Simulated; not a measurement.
## SrRh2, a database entry at a rescaled volume

```
CELL_PARAMETERS angstrom
0.00000 3.81081 3.81081
3.81081 0.00000 3.81081
3.81081 3.81081 0.00000
ATOMIC_POSITIONS crystal
Rh 0.62500 0.62500 0.62500
Rh 0.12500 0.62500 0.62500
Rh 0.62500 0.62500 0.12500
Rh 0.62500 0.12500 0.62500
Sr 0.00000 0.00000 0.00000
Sr 0.25000 0.25000 0.25000
```

Single point with PBE, no spin polarisation. Cutoff 420 eV, PAW datasets, 8×8×8 Γ-centred k mesh, fermi-dirac filling (width 0.1 eV).

Task: Which element gives electrons and which takes them?

Result: Bader charges in e: Sr +1.21, Rh -0.61. In the mean Sr gives up most and Rh takes most.

Task: What happens at the Fermi level?

Result: It is a metal, with about 6.1 states/eV a cell as the mean within 0.25 eV of the Fermi level, mostly Rh d (89 %).

Task: What does the stress say?

Result: The pressure is 6.3 GPa (compression positive), so with the atoms held at these fractions the cell would first expand.

Task: What do density and ELF say about some of the short contacts?

Result: Rh–Rh at 2.69 Å: least valence density 0.36 e/Å³ and ELF 0.27 there. Rh–Sr at 3.16 Å: least valence density 0.15 e/Å³ and ELF 0.11 there. Sr–Sr at 3.30 Å: least valence density 0.07 e/Å³ and ELF 0.02 there. Both are smooth PAW fields, read partly inside the augmentation spheres.

Task: Is it stable against the elements?

Result: -0.22 eV an atom against the elements' usual phases (free molecules for gases, crystals otherwise, with no correction for O₂ or N₂), so it is bound against them; other compounds may still compete. Relaxing would lower it.

Origin: a database entry at a rescaled volume. Caveats: many states at the Fermi level without spin polarisation, so a magnetic state may lie lower.

The run behind this (6 atoms in its input) needed 44 s (wall time) on one thread (processor not recorded). The program was a development build.
